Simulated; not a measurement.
MnBr2:

```xyz
3
Lattice="3.8200 0.0000 0.0000 -1.9100 3.3082 0.0000 0.0000 0.0000 6.1900" Properties=species:S:1:pos:R:3 pbc="T T T"
Br    1.9100    1.1027    4.6425
Br    0.0000    2.2055    1.5475
Mn    0.0000    0.0000    0.0000
```

Base run:

| Quantity | Value |
| --- | --- |
| Program | unnamed code |
| Functional | PBEsol |
| Potentials or basis | all-electron LAPW, scalar-relativistic |
| Cutoff | 216 eV (chosen from the basis error) |
| Basis error allowed | 0.002 eV/atom |
| k mesh | 8 × 8 × 5 |
| Occupations | fermi-dirac, width 0.05 eV |
| Spin | collinear spin, ferromagnetic start |
| Starting moments | [0.0, 0.0, 4.0] μB |
| Hubbard terms | Mn d U = 6 eV |

Its results: band gap on the k mesh 3.29 eV, indirect (least direct gap 3.43 eV); pressure 1.2 GPa; net moment 5.00 μB per cell; site moments Br +0.04; Mn +4.74 μB; largest force 0.067 eV/Å.

**Question.** The run is repeated on the same cell with these changes: hubbard terms from Mn d U = 6 eV to Mn d U = 2 eV. What comes out?

**Answer.** Band gap on the k mesh 2.40 eV, indirect (least direct gap 2.50 eV); pressure -0.5 GPa; net moment 5.00 μB per cell; site moments Br +0.09; Mn +4.63 μB; largest force 0.285 eV/Å.

Caveats: the magnetic state may not be the lowest; U is the effective U less J, on atomic orbitals that reach past the spheres; an odd mesh through Γ misses points on the zone boundary, where band edges often lie; the cell's inner coordinates are idealised or old, which leaves forces on the atoms; this functional lacks dispersion, which binds the layers, so the pressure and a relaxed spacing across them are unreliable; the density of states is complete only up to the lowest level of the last band computed.

Run times: of two timed runs behind this (inputs of 3 atoms), the shorter needed 15 s of wall time and the longer 17 s, on 4 threads of Arm Neoverse V1. Launch command: `dft run input.yaml --threads 4 --pin off --max-ram 12288MiB --backend cpu --events-out ev --progress --plain --runs-dir out`. The hosts were shared, and the program was a development build.
